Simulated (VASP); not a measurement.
**SnS: band structure with PBEsol**

Crystal: SnS.

```
Sn S
1.0
     2.07400   -5.74000    0.00000
     2.07400    5.74000    0.00000
     0.00000    0.00000    4.17700
Sn S
2 2
Direct
  0.12000 0.88000 0.75000
  0.88000 0.12000 0.25000
  0.34900 0.65100 0.75000
  0.65100 0.34900 0.25000
```

Measurements of this composition are mostly on another form, of space group No. 62.

| Item | Value |
| --- | --- |
| Program | VASP 6.6.1 |
| Task | band structure |
| Functional | PBEsol |
| Potentials or basis | VASP PAW PBE potentials, release 64 (Sn_d, S) |
| Cutoff | 520 eV |
| k mesh | 8 × 8 × 8 |
| Occupations | gaussian, width 0.02 eV |
| Spin | no spin polarisation |
| Ladder | free |
| Further INCAR settings | ALGO = Fast; EDIFF = 1e-07; NBANDS = 28 |

- Band gap on the k mesh: 0.68 eV, indirect (least direct gap 1.13 eV)
- Band gap along the path: 0.55 eV, indirect (least direct gap 0.57 eV)

Levels at the corners of the path, in eV from the valence-band top:
```tsv
point	band 18	band 19	band 20	band 21	band 22	band 23
Γ	-2.20	-1.71	-0.55	3.73	3.85	4.02
X	-1.78	-1.31	-0.03	1.19	1.22	1.91
X	-1.78	-1.31	-0.03	1.19	1.22	1.91
S	-1.77	-0.81	-0.21	1.39	1.42	1.45
S	-1.77	-0.81	-0.21	1.39	1.42	1.45
R	-3.71	-1.72	-1.72	2.55	2.55	4.42
R	-3.71	-1.72	-1.72	2.55	2.55	4.42
A	-3.10	-1.81	-1.81	2.44	2.44	4.65
A	-3.10	-1.81	-1.81	2.44	2.44	4.65
Z	-1.80	-0.40	-0.40	1.17	1.17	1.95
Z	-1.80	-0.40	-0.40	1.17	1.17	1.95
Γ	-2.20	-1.71	-0.55	3.73	3.85	4.02
Γ	-2.20	-1.71	-0.55	3.73	3.85	4.02
Y	-1.97	-1.69	-0.61	0.55	3.32	3.88
Y	-1.97	-1.69	-0.61	0.55	3.32	3.88
X1	-1.78	-1.31	-0.03	1.19	1.22	1.91
X1	-1.78	-1.31	-0.03	1.19	1.22	1.91
A1	-3.10	-1.81	-1.81	2.44	2.44	4.65
A1	-3.10	-1.81	-1.81	2.44	2.44	4.65
T	-1.74	-1.08	-1.08	1.82	1.82	2.50
T	-1.74	-1.08	-1.08	1.82	1.82	2.50
Y	-1.97	-1.69	-0.61	0.55	3.32	3.88
Z	-1.80	-0.40	-0.40	1.17	1.17	1.95
T	-1.74	-1.08	-1.08	1.82	1.82	2.50
```

Wall time 7.8 min on 1 thread of Intel(R) Xeon(R) 6975P-C (Granite Rapids) (shared host), peak memory 0.54 GiB.

Caveat: the log is that of the step along the path at fixed density, whose energy, stress, charges and moments have no meaning; spin-orbit coupling is left out, which moves the levels of the heavy elements; the mesh misses the band edges, which the band path finds closer together; the cell was measured hot, at 905 K.
